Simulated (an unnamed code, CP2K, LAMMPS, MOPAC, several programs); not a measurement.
Energy against volume for a 4-atom cell of Cd2TeSe (P-4m2) from a materials database, at fixed shape and fractional coordinates, computed by several methods (PBE and r2SCAN, where shown, with plane waves in the unnamed code); the cell shown is that of r2SCAN. With free coordinates or axes held, a curve is too stiff, and on another method's shape its minimum isn't the method's own volume. It is tetragonal, P-4m2 (No. 115); conventional cell a = 4.496 Å, c = 6.324 Å, 31.95 Å³ an atom. Cd is surrounded by 2 Se at 2.68 Å and 2 Te at 2.81 Å; Te is surrounded by 4 Cd at 2.81 Å; Se is surrounded by 4 Cd at 2.68 Å. The values are computed, spin-unpolarised, and not measurements. Energies count from each curve's lowest point; fits are third-order Birch-Murnaghan.

```
CELL_PARAMETERS angstrom
4.49565 0.00000 0.00000
0.00000 4.49565 0.00000
0.00000 0.00000 6.32411
ATOMIC_POSITIONS crystal
Cd 0.50000 0.00000 0.76782
Cd 0.00000 0.50000 0.23218
Te 0.00000 0.00000 0.50000
Se 0.50000 0.50000 0.00000
```

r2SCAN, on the shape of its own relaxed cell:
```
V (Å³/atom)  E (meV/atom)
     30.037         18.21
     30.995          4.27
     31.954          0.00
     32.913          3.90
     33.871         14.72
```
V₀ = 31.95 Å³ an atom and B₀ = 45 GPa.

**Question.** CdTeZnSeHgS0.sw (LAMMPS), on the shape of its own relaxed cell, gives
```
V (Å³/atom)  E (meV/atom)
     28.885         17.63
     29.807          4.25
     30.729          0.00
     31.651          3.95
     32.573         15.22
```
What equilibrium volume and bulk modulus follow?

**Answer.** V₀ = 30.73 Å³ an atom and B₀ = 47 GPa.

PBE/SZV (CP2K), on the shape of the cell shown:
```tsv
V (Å³/atom)	E (meV/atom)
28.119	219.09
30.037	94.73
31.954	26.87
33.871	0.00
35.788	2.87
```
V₀ = 34.59 Å³ an atom and B₀ = 40 GPa.

**Question.** CdTeSe.bop.table (LAMMPS), on the shape of its own relaxed cell, gives
```
V (Å³/atom)  E (meV/atom)
     28.792         15.75
     29.711          3.78
     30.630          0.00
     31.549          3.73
     32.468         13.90
```
What equilibrium volume and bulk modulus follow?

**Answer.** V₀ = 30.62 Å³ an atom and B₀ = 43 GPa.

**Question.** PM7 (MOPAC), on the shape of the cell shown, as a cluster of 32 atoms at the zone centre, gives
```
V (Å³/atom)  E (meV/atom)
     28.119        192.68
     30.037         34.21
     31.954          0.00
     33.871         52.26
     35.788        162.32
```
What equilibrium volume and bulk modulus follow?

**Answer.** V₀ = 31.64 Å³ an atom and B₀ = 124 GPa.

Wall times, where recorded: r2SCAN single point in the unnamed code (5 runs, 4 atoms), 18 to 20 s each on 2 threads. They ran on Arm Neoverse V1. Each time covers all that its run computed. The hosts were shared, so the times are rough. The unnamed code was a development build.
